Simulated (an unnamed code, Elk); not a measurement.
## Response of AlN to small distortions

```
Al N
1.0
     0.00000    1.97800    1.97800
     1.97800    0.00000    1.97800
     1.97800    1.97800    0.00000
Al N
1 1
Cartesian
  0.0000 0.0000 0.0000
  1.9780 1.9780 1.9780
```

Atom numbers follow the list: Al1, N2.

The conventional cell has a = 3.956 Å, b = 3.956 Å, c = 3.956 Å, α = 90.00°, β = 90.00°, γ = 90.00°. Around Al (atom 1) lie 6 N at 1.98 Å. N (atom 2) has 6 Al at 1.98 Å as nearest neighbours.

The cell comes from COD entry 1523095, which wasn't checked; take it as a given geometry.

These are results of Elk 11.2.3 with local patches, DFT, PBE, all-electron APW+lo, Dirac cores, scalar-relativistic bands, not measurements.

Numerical set-up: a Γ-centred 10×10×10 k mesh, Fermi–Dirac smearing of 0.0272 eV, R·Kmax = 8 on the mean sphere radius, lmax = 10, no spin polarisation; local orbitals for empty d or f shells were added to the species files; the unnamed code's LAPW agrees with Elk's plain run of this crystal within 0.15 eV in the gap (where the two part, Elk's levels and gaps are left out).

Semilocal functionals give too small gaps.

x, y and z are the Cartesian axes of the cell as listed; fractional coordinates follow a strain, and an engineering shear is twice the off-diagonal strain component.

Vzz stands for the principal value of largest size of the field-gradient tensor, whatever its axis.

With this change (equal xy, yz and zx engineering shear strains of -3 %), what becomes of the field gradients and gap?

Vzz in 10²¹ V/m²: Al1 0 → 0.25 (η = 0.00), N2 0 → -1.29 (η = 0.00); gap on the k mesh 5.21 → 4.32 eV.

With this change (equal xy, yz and zx engineering shear strains of -1 %), what becomes of the field gradients and gap?

Vzz in 10²¹ V/m²: Al1 0 → 0.08 (η = 0.00), N2 0 → -0.44 (η = 0.00); gap on the k mesh 5.21 → 4.93 eV.

With this change (equal xy, yz and zx engineering shear strains of +2 %), what becomes of the field gradients and gap?

Vzz in 10²¹ V/m²: Al1 0 → -0.16 (η = 0.00), N2 0 → 0.91 (η = 0.00); gap on the k mesh 5.21 → 4.76 eV.

With this change (equal xy, yz and zx engineering shear strains of -2 %), what becomes of the field gradients and gap?

Vzz in 10²¹ V/m²: Al1 0 → 0.17 (η = 0.00), N2 0 → -0.87 (η = 0.00); gap on the k mesh 5.21 → 4.62 eV.

With this change (equal xy, yz and zx engineering shear strains of +3 %), what becomes of the field gradients and gap?

Vzz in 10²¹ V/m²: Al1 0 → -0.24 (η = 0.00), N2 0 → 1.38 (η = 0.00); gap on the k mesh 5.21 → 4.51 eV.

Wall-clock times with 2 atoms in the input: unnamed code, 7.7 s, on one thread of Arm Neoverse N1 or Arm Neoverse V2 (where recorded). The times give a sense of scale. Some hosts were shared with other jobs. The unnamed code was a development build.
